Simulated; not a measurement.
# FePbO3: the effect of starting spin order

FePbO3:

```
Pb Fe O
1.0
     3.94754    0.00000    0.00000
     0.00000    3.94754    0.00000
     0.00000    0.00000    3.94754
Pb Fe O
1 1 3
Direct
  0.00000 0.00000 0.00000
  0.50000 0.50000 0.50000
  0.00000 0.50000 0.50000
  0.50000 0.00000 0.50000
  0.50000 0.50000 0.00000
```

Measurements of this composition are mostly on another form, of space group No. 63.

Alike in all runs:

| Quantity | Value |
| --- | --- |
| Program | unnamed code |
| Task | single point |
| Functional | PBEsol |
| Potentials or basis | built-in PAW |
| Cutoff | 420 eV (not typed: the program's choice for these potentials) |
| k mesh | 7 × 7 × 7 |
| Occupations | fermi-dirac, width 0.05 eV |

**Question.** One run gave: energy over the lowest run 199.8 meV/atom; final net moment 0.00 μB; final largest site moment 0.00 μB. Which starting spin order did it use?
A. ferromagnetic start, larger moments
B. spin off
C. fm
D. random

**Answer.** B.

```csv
starting spin order,spin,starting moments,energy over the lowest run (meV/atom),final net moment (μB),final largest site moment (μB)
spin off,no spin polarisation,-,199.8,0.00,0.00
fm,"collinear spin, ferromagnetic start","[0.0, 3.0, 0.0, 0.0, 0.0] μB",0.0,3.82,2.92
random,"collinear spin, random start","[0.0, -1.0, 0.0, 0.0, 0.0] μB",0.0,-3.82,2.92
"ferromagnetic start, larger moments","collinear spin, ferromagnetic start","[0.0, 4.5, 0.0, 0.0, 0.0] μB",0.0,3.82,2.92
```

Caveats: a cell with one magnetic atom can't hold antiferromagnetic order, which such compounds often take (some runs).

Timing: 4 timed runs behind this (PBEsol single point; inputs of 5 atoms) took 0.93 to 3.2 s of wall time each, on 2 threads of AMD EPYC 7R13 (Zen 3). Launch command: `dft run input.yaml --threads 2 --pin off --max-ram 5632MiB --backend cpu --events-out ev --progress --plain --runs-dir out`. The hosts were shared, and the program was a development build.
